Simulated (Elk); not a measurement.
# MgS (Niningerite) under changes of volume

One of the cells (17.962 Å³/atom); the others are scaled copies at fixed shape and fractional positions:

```
S Mg
1.0
     0.00000    2.61888    2.61888
     2.61888    0.00000    2.61888
     2.61888    2.61888    0.00000
S Mg
1 1
Direct
  0.50000 0.50000 0.50000
  0.00000 0.00000 0.00000
```

| Property | Result |
| --- | --- |
| Program | Elk 11.2.3 (patched build) |
| Functional | PBEsol |
| Potentials or basis | APW+lo converged |
| rgkmax | 10 |
| k mesh | 9 × 9 × 9 |
| Occupations | fermi-dirac, width 0.05 eV |
| Spin | no spin polarisation |

```tsv
volume (Å³/atom)	energy over the lowest point (meV/atom)	gap on the mesh (eV)
16.553	?	?
16.905	3.22	2.92
17.257	0.00	2.87
17.962	4.07	2.79
18.314	10.69	2.75
18.666	19.97	2.71
```

Question: What does the run at 16.553 Å³/atom give?

Answer: Energy over the lowest point 10.45 meV/atom; gap on the mesh 2.96 eV.

Worked out: A Birch-Murnaghan fit of order 3 (a polynomial in V^(-2/3)) to the other rows has its minimum at 17.39 Å³/atom with B0 = V·E''(V) = 78 GPa and B' = 4.1. It gives 10.45 meV/atom at 16.553 Å³/atom, against the run's 10.45. A straight line through the other rows of the gap, of slope -2.09 eV per unit of ln V, extrapolates to 2.96 eV, against the run's 2.96.

Energies are extrapolated to zero smearing.

Caveats: an odd mesh through Γ misses points on the zone boundary, where band edges often lie.

Time and hardware: 6 timed runs behind this (PBEsol equation of state; inputs of 2 atoms) needed 32 to 38 s of wall time each (median 35 s), on 2 threads of Arm Neoverse V2. Launch command: `OMP_NUM_THREADS=2 elk`. The hosts were shared with other jobs, which can slow a run.
